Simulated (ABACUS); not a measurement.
# TaC (Fm-3m) in ABACUS: single point with HLE16

Aim: the single point of TaC with HLE16.

Everything below comes from runs of ABACUS 3.10.1. Logs are shortened: lines on timing, memory, paths and dates and some standing lists are left out, and cuts for length are marked.

### 1 The structure

The structure is cubic, space group Fm-3m (No. 225). The conventional cell has a = 4.446 Å, b = 4.446 Å, c = 4.446 Å, α = 90.00°, β = 90.00°, γ = 90.00°. Ta (site symmetry m-3m) is surrounded by 6 C at 2.22 Å. C (site symmetry m-3m) is surrounded by 6 Ta at 2.22 Å.

### 2 Single point, HLE16

run_abacus.py

```python
"""ABACUS run from a structure file: ASE reads it, the script writes STRU, KPT and INPUT."""
import re
import subprocess
from ase.io import read
from ase.units import Bohr

atoms = read("POSCAR")
atoms = atoms[(-atoms.numbers).argsort(kind="stable")]  # ABACUS lists atoms element by element
pseudo = {'Ta': 'Ta.upf', 'C': 'C.upf'}
orbital = {}
magmoms = None
kmesh = [8, 8, 8]
params = {
    'suffix': 'TaC',
    'calculation': 'scf',
    'basis_type': 'pw',
    'pseudo_dir': './',
    'symmetry': 1,
    'dft_functional': 'GGA_XC_HLE16',
    'ecutwfc': 82,
    'pseudo_rcut': 10,
    'nspin': 1,
    'nbands': 19,
    'ks_solver': 'dav',
    'smearing_method': 'fd',
    'smearing_sigma': 0.00367493,
    'scf_thr': 1e-08,
    'scf_nmax': 100,
    'mixing_type': 'broyden',
    'mixing_beta': 0.7,
    'cal_force': 1,
    'cal_stress': 1,
    'out_chg': 1,
    'kpar': 4,
}

symbols = atoms.get_chemical_symbols()
elements = list(dict.fromkeys(symbols))
lines = ["ATOMIC_SPECIES"] + [f"{e} {atoms.get_masses()[symbols.index(e)]:.4f} {pseudo[e]}" for e in elements]
if orbital:
    lines += ["", "NUMERICAL_ORBITAL"] + [orbital[e] for e in elements]
lines += ["", "LATTICE_CONSTANT", f"{1 / Bohr:.10f}", "", "LATTICE_VECTORS"]
lines += [" ".join(f"{x:.10f}" for x in v) for v in atoms.cell]
lines += ["", "ATOMIC_POSITIONS", "Direct"]
for e in elements:
    lines += ["", e, "0.0", str(symbols.count(e))]
    for i, p in enumerate(atoms.get_scaled_positions(wrap=False)):
        if symbols[i] == e:
            mag = "" if magmoms is None else " mag " + " ".join(str(x) for x in (magmoms[i] if isinstance(magmoms[i], list) else [magmoms[i]]))
            lines.append(" ".join(f"{x:.10f}" for x in p) + " 1 1 1" + mag)
open("STRU", "w").write("\n".join(lines) + "\n")
open("KPT", "w").write("K_POINTS\n0\nGamma\n%d %d %d 0 0 0\n" % tuple(kmesh))
open("INPUT", "w").write("INPUT_PARAMETERS\n" + "".join(f"{k:<20s}{v}\n" for k, v in params.items()))

done = subprocess.run(['mpirun', '-np', '4', 'abacus'])
if done.returncode:
    raise SystemExit(done.returncode)
log = open("OUT.TaC/running_scf.log").read()
print("final energy (eV):", re.findall(r"FINAL_ETOT_IS (\S+)", log))
```

POSCAR

```
TaC
1.0
    0.0000000000      2.2230000000      2.2230000000
    2.2230000000      0.0000000000      2.2230000000
    2.2230000000      2.2230000000      0.0000000000
Ta C
1 1
Direct
    0.0000000000      0.0000000000      0.0000000000
    0.5000000000      0.5000000000      0.5000000000
```

Potentials or basis: PseudoDojo NC SR 0.4.1 PBE standard, plane waves.

Command:

```bash
OMP_NUM_THREADS=1 python run_abacus.py > log
```

running log:

```text
ABACUS v3.10.1

               Atomic-orbital Based Ab-initio Computation at UStc

 ------------------------------------------------------------------------------------

 READING GENERAL INFORMATION
                           global_out_dir = OUT.TaC/
                           global_in_card = INPUT
                               pseudo_dir = ./
                              orbital_dir =
                                    DSIZE = 4
                                    GSIZE = 1
[... 5 lines left out ...]

 READING ATOM TYPE 1
                               atom label = Ta
                      L=0, number of zeta = 1
                      L=1, number of zeta = 1
                      L=2, number of zeta = 1
             number of atom for this type = 1

 READING ATOM TYPE 2
                               atom label = C
                      L=0, number of zeta = 1
                      L=1, number of zeta = 1
                      L=2, number of zeta = 1
             number of atom for this type = 1

                        TOTAL ATOM NUMBER = 2
DIRECT COORDINATES
    atom                   x                   y                   z     mag                  vx                  vy                  vz
taud_Ta1            0.0000000000        0.0000000000        0.0000000000  0.0000        0.0000000000        0.0000000000        0.0000000000
taud_C1            0.5000000000        0.5000000000        0.5000000000  0.0000        0.0000000000        0.0000000000        0.0000000000

                          Volume (Bohr^3) = 148.267
                             Volume (A^3) = 21.9709

 Lattice vectors: (Cartesian coordinate: in unit of a_0)
                   +0              +2.223              +2.223
               +2.223                  +0              +2.223
               +2.223              +2.223                  +0
 Reciprocal vectors: (Cartesian coordinate: in unit of 2 pi/a_0)
            -0.224921           +0.224921           +0.224921
            +0.224921           -0.224921           +0.224921
            +0.224921           +0.224921           -0.224921
 The esolver type has been set to : ksdft_pw

                PAO radial cut off (Bohr) = 10

 Read in pseudopotential file is Ta.upf
                     pseudopotential type = NC
          exchange-correlation functional = PBE
                 nonlocal core correction = 1
                        valence electrons = 13
                                     lmax = 3
                           number of zeta = 4
                     number of projectors = 8
                           L of projector = 0
                           L of projector = 0
                           L of projector = 1
                           L of projector = 1
                           L of projector = 2
                           L of projector = 2
                           L of projector = 3
                           L of projector = 3
 XC functional updated to : GGA_XC_HLE16
          exchange-correlation functional = GGA_XC_HLE16
                PAO radial cut off (Bohr) = 10

 Read in pseudopotential file is C.upf
                     pseudopotential type = NC
          exchange-correlation functional = PBE
                 nonlocal core correction = 1
                        valence electrons = 4
                                     lmax = 1
                           number of zeta = 2
                     number of projectors = 4
                           L of projector = 0
                           L of projector = 0
                           L of projector = 1
                           L of projector = 1
 XC functional updated to : GGA_XC_HLE16
          exchange-correlation functional = GGA_XC_HLE16
     initial pseudo atomic orbital number = 14

 SETUP THE ELECTRONS NUMBER
            electron number of element Ta = 13
      total electron number of element Ta = 13
             electron number of element C = 4
       total electron number of element C = 4
            AUTOSET number of electrons:  = 17
                           occupied bands = 9
                                   NBANDS = 19
                                   NLOCAL = 18

%%%%%%%%%%%%%%%%%%%%%%%%%%%%%%%%%%%%%%%%%%%%%%%%%%%%%%%%%%%%%%%%%%%%%%%%%%%%%%%%%%%%%%%%%%%%%%%%%%%%%%%%%%
 Warning: the number of valence electrons in pseudopotential > 5 for Ta: [Xe] 4f14 5d3 6s2
 Pseudopotentials with additional electrons can yield (more) accurate outcomes, but may be less efficient.
 If you're confident that your chosen pseudopotential is appropriate, you can safely ignore this warning.
%%%%%%%%%%%%%%%%%%%%%%%%%%%%%%%%%%%%%%%%%%%%%%%%%%%%%%%%%%%%%%%%%%%%%%%%%%%%%%%%%%%%%%%%%%%%%%%%%%%%%%%%%%

 SETUP THE PLANE WAVE BASIS
 energy cutoff for charge/potential (unit:Ry) = 328
            fft grid for charge/potential = [ 36, 36, 36 ]
                        fft grid division = [ 1, 1, 1 ]
        big fft grid for charge/potential = [ 36, 36, 36 ]
[... 26 lines left out ...]
               +2.223                  +0              +2.223
               +2.223              +2.223                  +0
                       right hand lattice = 1
                                   NORM_A = 3.1438
                                   NORM_B = 3.1438
                                   NORM_C = 3.1438
                           ALPHA (DEGREE) = 60
                           BETA  (DEGREE) = 60
[... 8 lines left out ...]
                                    IBRAV = 3
                                  BRAVAIS = FACE CENTERED CUBIC
                       LATTICE CONSTANT A = 4.446
Original cell was already a primitive cell.
                        ROTATION MATRICES = 48
[... 6 lines left out ...]
                                    nspin = 1
                   Input type of k points = Monkhorst-Pack(Gamma)
                                   nkstot = 512
                       right hand lattice = 1
(for reciprocal lattice: )
[... 8 lines left out ...]
                       right hand lattice = 1
                        ROTATION MATRICES = 48
                               nkstot_ibz = 29
K-POINTS REDUCTION ACCORDING TO SYMMETRY
     IBZ    DIRECT_X    DIRECT_Y    DIRECT_Z  WEIGHT  ibz2bz
       1  0.00000000  0.00000000  0.00000000  0.0020       0
       2  0.12500000  0.12500000  0.12500000  0.0156       1
       3  0.25000000  0.25000000  0.25000000  0.0156       2
       4  0.37500000  0.37500000  0.37500000  0.0156       3
       5  0.50000000  0.50000000  0.50000000  0.0078       4
       6  0.12500000  0.12500000  0.00000000  0.0117       9
[... 21 lines left out ...]
      28 -0.12500000  0.50000000  0.37500000  0.0234     101
      29  0.50000000  0.25000000 -0.25000000  0.0117     166

                               nkstot now = 29
[... K-POINTS DIRECT COORDINATES: 29 rows ...]

           k-point number in this process = 8
       minimum distributed K point number = 7
[... stars of the k points ...]

[... K-POINTS CARTESIAN COORDINATES: 8 rows ...]

[... K-POINTS DIRECT COORDINATES: 8 rows ...]

 SETUP PLANE WAVES FOR WAVE FUNCTIONS
     energy cutoff for wavefunc (unit:Ry) = 82
              fft grid for wave functions = [ 36, 36, 36 ]
                    number of plane waves = 2277
                         number of sticks = 235

 PARALLEL PW FOR WAVE FUNCTIONS
     PROC   COLUMNS(POT)             PW
        1            235           2277
 --------------- sum -------------------
        1            235           2277

 SETUP NONLOCAL PSEUDOPOTENTIALS IN PLANE WAVE BASIS
 Ta non-local projectors:
 projector 1 L=0
 projector 2 L=0
 projector 3 L=1
 projector 4 L=1
 projector 5 L=2
 projector 6 L=2
 projector 7 L=3
 projector 8 L=3
 C non-local projectors:
 projector 1 L=0
 projector 2 L=0
 projector 3 L=1
 projector 4 L=1
      TOTAL NUMBER OF NONLOCAL PROJECTORS = 40

 Init Non-Local PseudoPotential table :
 Init Non-Local-Pseudopotential done.

                                     npwx = 1880

 Make real space PAO into reciprocal space.
       max mesh points in Pseudopotential = 1001
     dq(describe PAO in reciprocal space) = 0.01
                                    max q = 1091

 number of pseudo atomic orbitals for Ta is 4
WARNING: norm of atomic wavefunction # 3 of atomic type Ta is 0.999937, renormalized
WARNING: norm of atomic wavefunction # 4 of atomic type Ta is 0.999865, renormalized

 number of pseudo atomic orbitals for C is 2
WARNING: norm of atomic wavefunction # 2 of atomic type C is 0.999989, renormalized

 -------------------------------------------
 SELF-CONSISTENT
 -------------------------------------------
                                 init_chg = atomic

 PW ALGORITHM --------------- ION=   1  ELEC=   1--------------------------------

 Density error is 0.52585209463
                          Error Threshold = 0.01
----------------------------------------------------------
     Energy           Rydberg                 eV
----------------------------------------------------------
 E_KohnSham     -150.2644177966      -2044.4522886857
 E_Harris       -151.2702364067      -2058.1371529375
 E_Fermi        1.1995387609         16.3205621197
----------------------------------------------------------
[... 63 lines left out ...]
 Density error is 6.08819977942e-09
                          Error Threshold = 8.06974387959e-10
----------------------------------------------------------
     Energy           Rydberg                 eV
----------------------------------------------------------
 E_KohnSham     -150.4628607512      -2047.1522435968
 E_KS(sigma->0) -150.4625797450      -2047.1484203111
 E_Harris       -150.4631827531      -2047.1566246577
 E_band         -10.1245646191       -137.7517685890
 E_one_elec     -8.9017091140        -121.1139658895
 E_Hartree      15.3720857202        209.1479559390
 E_xc           -42.4880813590       -578.0800035702
 E_Ewald        -114.4445939859      -1557.0985835047
 E_entropy(-TS) -0.0005620124        -0.0076465715
 E_descf        0.0000000000         0.0000000000
 E_exx          0.0000000000         0.0000000000
 E_Fermi        1.2337990518         16.7866972912
----------------------------------------------------------

 charge density convergence is achieved
 final etot is -2047.1522436 eV
 EFERMI = 16.786697291 eV

 STATE ENERGY(eV) AND OCCUPATIONS    NSPIN == 1
 1/8 kpoint (Cartesian) = 0.0000 0.0000 0.0000 (1837 pws)
       1       -54.7516     0.00390625
       2       -20.2459     0.00390625
       3       -20.2459     0.00390625
       4       -20.2459     0.00390625
       5        1.97681     0.00390625
       6        15.3647     0.00390625
[... 104 lines left out ...]
       6        12.9082      0.0234375
[... 11 lines left out ...]
      18        38.5808        0.00000
      19        40.5315        0.00000

[... levels at 2 further k points ...]

------------------------------------------------------------------------------------------
 TOTAL-FORCE (eV/Angstrom)
------------------------------------------------------------------------------------------
                       Ta1         0.0000000000         0.0000000000         0.0000000000
                        C1         0.0000000000         0.0000000000         0.0000000000
------------------------------------------------------------------------------------------

----------------------------------------------------------------
 TOTAL-STRESS (KBAR)
----------------------------------------------------------------
      -580.5522889889        -0.0000000000        -0.0000000000
        -0.0000000000      -580.5522889889         0.0000000000
        -0.0000000000         0.0000000000      -580.5522889889
----------------------------------------------------------------
 TOTAL-PRESSURE: -580.552289 KBAR

 --------------------------------------------
 !FINAL_ETOT_IS -2047.1522435968192895 eV
 --------------------------------------------
```

It took 7 s on 4 MPI ranks of Intel Xeon Platinum 8259CL at 2.50GHz (Skylake/Cascade Lake), shared host; peak memory 0.32 GiB.

What came out:

```yaml
Free_energy: -2047.1522 eV
Pressure: -58.1 GPa
Band_gap_on_the_k_mesh: none (metal or under the smearing width)
```

Levels at points of the mesh, in eV from the Fermi level:
| k point | band 7 | band 8 | band 9 | band 10 | band 11 | band 12 |
| --- | --- | --- | --- | --- | --- | --- |
| (0.00, 0.00, 0.00) | -1.42 | -1.42 | -0.74 | -0.74 | -0.74 | 0.27 |
| (0.50, 0.50, 0.50) | -5.64 | -5.64 | 2.28 | 2.28 | 3.31 | 5.57 |
| (0.50, 0.50, 0.00) | -4.45 | -2.00 | -2.00 | 2.06 | 3.55 | 3.55 |

Caveat: the cell as given lies far from equilibrium; the potentials were made for a functional far from this one; so large a pressure means that the cell lies far from this level's equilibrium, or that cutoff or potentials fall short; the potentials were made for another functional, which shifts forces and pressure. The run has no spin-orbit coupling, so splittings on Ta are missing.
